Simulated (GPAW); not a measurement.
# CsI (Pm-3m) in GPAW: further runs

Runs on CsI. Level: PBE. Tasks: single point.

Everything below comes from runs of GPAW 26.7.0. Logs are shortened: lines on timing, memory, paths and dates and some standing lists are left out, and cuts for length are marked. The log counts tension as positive stress, the text compression.

## (1) The structure

The structure is cubic, space group Pm-3m (No. 221). Conventional cell: a = 4.567 Å, b = 4.567 Å, c = 4.567 Å, α = 90.00°, β = 90.00°, γ = 90.00°. Around Cs (site symmetry m-3m) lie 8 I at 3.95 Å. I (site symmetry m-3m) is surrounded by 8 Cs at 3.95 Å.

## (2) Single point, PBE

The input, run.py:

```python
from ase import Atoms
from ase.dft.bandgap import bandgap
from ase.io import write
from ase.units import GPa
from gpaw import GPAW, PW

atoms = Atoms(['Cs', 'I'],
              cell=[[4.5667, 0.0, 0.0],
                    [0.0, 4.5667, 0.0],
                    [0.0, 0.0, 4.5667]],
              scaled_positions=[[0.0, 0.0, 0.0],
                                [0.5, 0.5, 0.5]],
              pbc=True)

calc = GPAW(mode=PW(600),
            xc='PBE',
            kpts={'size': (6, 6, 6), 'gamma': True},
            occupations={'name': 'methfessel-paxton', 'order': 0, 'width': 0.016},
            nbands=16,
            convergence={'density': 1e-05, 'energy': 1e-05},
            maxiter=150,
            txt='gpaw.txt')
atoms.calc = calc
energy = atoms.get_potential_energy()
forces = atoms.get_forces()
stress = atoms.get_stress()
calc.write('gs.gpw')
write('result.traj', atoms)
print(f'Energy: {energy:.6f} eV')
print('Forces (eV/A):')
print(forces.round(4))
print('Stress (GPa):', (stress / GPa).round(3))
print('Fermi level:', round(calc.get_fermi_level(), 4), 'eV')
print(f'Gap: {bandgap(calc)[0]:.4f} eV, direct: {bandgap(calc, direct=True)[0]:.4f} eV')
```

Potentials or basis: GPAW PAW data sets (gpaw-data 1.2.1), pw.

Run with:

```
> OMP_NUM_THREADS=1 python run.py
```

gpaw.txt:

```text
__  _  _
 | _ |_)|_||  |
 |__||  | ||/\| - 26.7.0

Input parameters:
  mode=PW(ecut=600.0),
  convergence={'density': 1e-05, 'energy': 1e-05},
  kpts=MonkhorstPack(size=(6, 6, 6), gamma=True),
  maxiter=150,
  nbands=16,
  occupations=Occupations(name='methfessel-paxton', order=0, width=0.016),
  xc=XC(name='PBE')

Diagonalizing LCAO Hamiltonian
Converting LCAO to pw mode
    .----------.
   /|          |
  / |          |
 *  |          |
 |  |   I      |
 |  |          |
 |  .----------.
 | /          /
 |/          /
 Cs---------*

Atoms  # Å, Bohr magnetons
|   | symbol |        x |        y |        z |    initial magnetic moments |
|---|--------|----------|----------|----------|-----------------------------|
| 0 |     Cs | 0.000000 | 0.000000 | 0.000000 | ( 0.0000,  0.0000,  0.0000) |
| 1 |      I | 2.283350 | 2.283350 | 2.283350 | ( 0.0000,  0.0000,  0.0000) |

Unit cell  # Å
| periodic |        x |        y |        z |  lengths |    angles |
|----------|----------|----------|----------|----------|-----------|
|      yes | 4.566700 | 0.000000 | 0.000000 | 4.566700 | 90.000000 |
|      yes | 0.000000 | 4.566700 | 0.000000 | 4.566700 | 90.000000 |
|      yes | 0.000000 | 0.000000 | 4.566700 | 4.566700 | 90.000000 |

Number of symmetries: 48
Symmetry operations  # r_c * U_cc + t_c -> r_c
|    | kind |            matrix            |
|----|------|------------------------------|
|  0 |  E   |  1, 0, 0,  0, 1, 0,  0, 0, 1 |
|  1 |  σ   |  1, 0, 0,  0, 1, 0,  0, 0,-1 |
|  2 |  σ   |  1, 0, 0,  0, 0, 1,  0, 1, 0 |
|  3 |  C4  |  1, 0, 0,  0, 0, 1,  0,-1, 0 |
|  4 |  C4  |  1, 0, 0,  0, 0,-1,  0, 1, 0 |
|  5 |  σ   |  1, 0, 0,  0, 0,-1,  0,-1, 0 |
|  6 |  σ   |  1, 0, 0,  0,-1, 0,  0, 0, 1 |
|  7 |  C2  |  1, 0, 0,  0,-1, 0,  0, 0,-1 |
|  8 |  σ   |  0, 1, 0,  1, 0, 0,  0, 0, 1 |
|  9 |  C2  |  0, 1, 0,  1, 0, 0,  0, 0,-1 |
| 10 |  C3  |  0, 1, 0,  0, 0, 1,  1, 0, 0 |
| 11 |  S6  |  0, 1, 0,  0, 0, 1, -1, 0, 0 |
| 12 |  S6  |  0, 1, 0,  0, 0,-1,  1, 0, 0 |
| 13 |  C3  |  0, 1, 0,  0, 0,-1, -1, 0, 0 |
| 14 |  C4  |  0, 1, 0, -1, 0, 0,  0, 0, 1 |
| 15 |  S4  |  0, 1, 0, -1, 0, 0,  0, 0,-1 |
| 16 |  C3  |  0, 0, 1,  1, 0, 0,  0, 1, 0 |
| 17 |  S6  |  0, 0, 1,  1, 0, 0,  0,-1, 0 |
| 18 |  σ   |  0, 0, 1,  0, 1, 0,  1, 0, 0 |
| 19 |  C4  |  0, 0, 1,  0, 1, 0, -1, 0, 0 |
| 20 |  C2  |  0, 0, 1,  0,-1, 0,  1, 0, 0 |
| 21 |  S4  |  0, 0, 1,  0,-1, 0, -1, 0, 0 |
| 22 |  S6  |  0, 0, 1, -1, 0, 0,  0, 1, 0 |
| 23 |  C3  |  0, 0, 1, -1, 0, 0,  0,-1, 0 |
| 24 |  S6  |  0, 0,-1,  1, 0, 0,  0, 1, 0 |
| 25 |  C3  |  0, 0,-1,  1, 0, 0,  0,-1, 0 |
| 26 |  C4  |  0, 0,-1,  0, 1, 0,  1, 0, 0 |
| 27 |  σ   |  0, 0,-1,  0, 1, 0, -1, 0, 0 |
| 28 |  S4  |  0, 0,-1,  0,-1, 0,  1, 0, 0 |
| 29 |  C2  |  0, 0,-1,  0,-1, 0, -1, 0, 0 |
| 30 |  C3  |  0, 0,-1, -1, 0, 0,  0, 1, 0 |
| 31 |  S6  |  0, 0,-1, -1, 0, 0,  0,-1, 0 |
| 32 |  C4  |  0,-1, 0,  1, 0, 0,  0, 0, 1 |
| 33 |  S4  |  0,-1, 0,  1, 0, 0,  0, 0,-1 |
| 34 |  S6  |  0,-1, 0,  0, 0, 1,  1, 0, 0 |
| 35 |  C3  |  0,-1, 0,  0, 0, 1, -1, 0, 0 |
| 36 |  C3  |  0,-1, 0,  0, 0,-1,  1, 0, 0 |
| 37 |  S6  |  0,-1, 0,  0, 0,-1, -1, 0, 0 |
| 38 |  σ   |  0,-1, 0, -1, 0, 0,  0, 0, 1 |
| 39 |  C2  |  0,-1, 0, -1, 0, 0,  0, 0,-1 |
| 40 |  σ   | -1, 0, 0,  0, 1, 0,  0, 0, 1 |
| 41 |  C2  | -1, 0, 0,  0, 1, 0,  0, 0,-1 |
| 42 |  C2  | -1, 0, 0,  0, 0, 1,  0, 1, 0 |
| 43 |  S4  | -1, 0, 0,  0, 0, 1,  0,-1, 0 |
| 44 |  S4  | -1, 0, 0,  0, 0,-1,  0, 1, 0 |
| 45 |  C2  | -1, 0, 0,  0, 0,-1,  0,-1, 0 |
| 46 |  C2  | -1, 0, 0,  0,-1, 0,  0, 0, 1 |
| 47 |  i   | -1, 0, 0,  0,-1, 0,  0, 0,-1 |

BZ-sampling:
  Number of BZ points: 216
  Number of IBZ points: 20

  Monkhorst-Pack size: [6, 6, 6]
  Monkhorst-Pack shift: [0.08333333333333333, 0.08333333333333333, 0.08333333333333333]

K-points  # in reciprocal-cell coordinates
|     |                                coordinates |     weight |
|-----|--------------------------------------------|------------|
|   0 | (  0.00000000,   0.00000000,   0.00000000) | 0.00462963 |
|   1 | (  0.16666667,   0.00000000,   0.00000000) | 0.02777778 |
|   2 | (  0.16666667,   0.16666667,   0.00000000) | 0.05555556 |
|   3 | (  0.16666667,   0.16666667,   0.16666667) | 0.03703704 |
|   4 | (  0.33333333,   0.00000000,   0.00000000) | 0.02777778 |
|   5 | (  0.33333333,   0.16666667,   0.00000000) | 0.11111111 |
|   6 | (  0.33333333,   0.16666667,   0.16666667) | 0.11111111 |
|   7 | (  0.33333333,   0.33333333,   0.00000000) | 0.05555556 |
|   8 | (  0.33333333,   0.33333333,   0.16666667) | 0.11111111 |
|   9 | (  0.33333333,   0.33333333,   0.33333333) | 0.03703704 |
| ... |                                            |            |
|  19 | (  0.50000000,   0.50000000,   0.50000000) | 0.00462963 |

Plane wave coefficients: 3191
Cutoff: 600.0 eV

Spin-components: 1 (collinear spins)
Bands:           16
Projectors:      10
Spin-degeneracy: 2
Datatype:        complex128

Parallelization:
  kpt:    1
  domain: 1
  band:   1

Density:
  Valence electrons: 16.0
  Components: 1
  Grid points: [27 27 27]
  Charge: 0.0  # |e|

Potential:
  Grid points: [27 27 27]

species:
  Cs:
    name:    Caesium
    Z:       55.0
    valence: 9
    core:    46
    charge:  0.0  # [|e|]
    compensation charges:
      type: gauss
      rc: 0.33  # [Å]
      lmax: 2
    cutoffs:
      filter: 2.06  # [Å]
      core: 2.51  # [Å]
    projectors
    | kind |    occ | energy [eV] | rcut [Å] |
    |------|--------|-------------|----------|
    |   5s |  2.000 |     -26.706 |    1.164 |
    |   6s |  1.000 |      -2.085 |    1.164 |
    |   5p |  6.000 |     -13.523 |    1.058 |
    |    p |        |      13.688 |    1.058 |
    |    d |        |       0.000 |    1.058 |

    Using partial waves for Cs as LCAO basis

  I:
    name:    Iodine
    Z:       53.0
    valence: 7
    core:    46
    charge:  0.0  # [|e|]
    compensation charges:
      type: gauss
      rc: 0.37  # [Å]
      lmax: 2
    cutoffs:
      filter: 2.06  # [Å]
      core: 2.90  # [Å]
    projectors
    | kind |    occ | energy [eV] | rcut [Å] |
    |------|--------|-------------|----------|
    |   5s |  2.000 |     -17.382 |    1.164 |
    |   5p |  5.000 |      -7.088 |    1.164 |
    |    s |        |       9.829 |    1.164 |
    |    p |        |      20.123 |    1.164 |
    |    d |        |       0.000 |    1.164 |

    Using partial waves for I as LCAO basis

Reference energy: -405340.872152  # eV

eigensolver:
  PPCG
  Converge bands: occupied
  niter=2

density mixing:
  MSR1-Mixer
  Pratt-step length: 0.05
  Maximum mixing coefficient: 0.75
  Old densities: 10
  SVD Regularization: 0.005
  Good broyden scale: 1.0
  Trust region scale: 1.0
  Backstep threshold: 4.0
  History deletion threshold: 6.0
  Fourier metric: weight=20.0, sigma=0.015

occupation numbers:
  Methfessel-Paxton:
    width: 0.0160  # eV
    order: 0

poisson solver:
  ecut: 4800.0  # eV

xc functional:
  name: PBE with 2 nearest neighbor stencil

convergence criteria:
- Maximum integral of absolute [dens]ity change: 1e-05 electrons / valence electron
- Maximum [total energy] change in last 3 cyles: 1e-05 eV / valence electron
- Maximum integral of absolute [eigenst]ate change: 4e-08 eV^2 / valence electron
maximum number of iterations: 150

SCF iterations
|iter     | |      energy | eigst |  dens |
|---------|-|-------------|-------|-------|
|iter:   1| |   -5.634355 | -1.02 |       |
|iter:   2| |   -5.593470 | -3.03 | -1.28 |
|iter:   3| |   -5.395460 | -2.27 | -1.31 |
|iter:   4| |   -5.394559 | -3.77 | -1.80 |
|iter:   5| |   -5.395082 | -4.46 | -2.23 |
|iter:   6| |   -5.395156 | -5.39 | -2.94 |
|iter:   7| |   -5.395163c| -6.54 | -3.50 |
|iter:   8| |   -5.395163c| -7.82c| -4.28 |
|iter:   9| |   -5.395163c| -8.05c| -5.11c|

Converged in 9 steps
Energy contributions relative to reference atoms: (reference = -405340.872152)

Energy contributions:
  Kinetic:           8.643030
  Coulomb:          -7.940748
  Zero:             -0.050592
  External:          0.000000
  Xc:               -6.046853
  Entropy:           0.000000
  Spinorbit:         0.000000
  ----------------------------
  Free energy:      -5.395163
  Extrapolated:     -5.395163

dipole moment: (-25.683960, -25.683960, -25.683960)  # |e|*Ang

Fermi level: 4.262
Eigenvalues  # (at kpt = [0.000, 0.000, 0.000])
| band index |      eig [eV] | occ [0-2] |
|------------|---------------|-----------|
|          0 |       -17.770 |     2.000 |
|          1 |        -8.039 |     2.000 |
|          2 |        -4.500 |     2.000 |
|          3 |        -4.500 |     2.000 |
|          4 |        -4.500 |     2.000 |
|          5 |         2.504 |     2.000 |
[... 8 lines left out ...]
|         14 |        12.836 |     0.000 |
|         15 |        12.836 |     0.000 |

Gap: 3.893 eV
Transition (v -> c):
  (s=0, k=16, n=7, [0.50, 0.50, 0.00]) -> (s=0, k=0, n=8, [0.00, 0.00, 0.00])
Direct/indirect transitions are different
Direct gap: 3.981 eV
Transition at: (s=0, k=0, n=7, [0.00, 0.00, 0.00])

Forces  # eV/Ang
|        x |       y |        z |
|----------|---------|----------|
|  0.00000 | 0.00000 |  0.00000 |  # Cs   0
| -0.00000 | 0.00000 | -0.00000 |  # I    1

Stress tensor  # eV/Ang^3
|         x |         y |         z |
|-----------|-----------|-----------|
| -0.004926 |  0.000000 |  0.000000 |
|  0.000000 | -0.004926 |  0.000000 |
|  0.000000 |  0.000000 | -0.004926 |

# Writing to gs.gpw (mode='')
```

Run time: 16 s. Hardware: 1 thread of Arm Neoverse V1, shared host; peak memory 0.17 GiB.

Results:

```yaml
Free_energy: -5.3952 eV
Pressure: 0.8 GPa
Band_gap_on_the_k_mesh: 3.89 eV, indirect (least direct gap 3.98 eV)
```

Caveat: spin-orbit coupling is left out, which moves the levels of the heavy elements. A hybrid or GW would open this gap; PBE tends to underestimate it.

(Continued in part 2 of 2.)
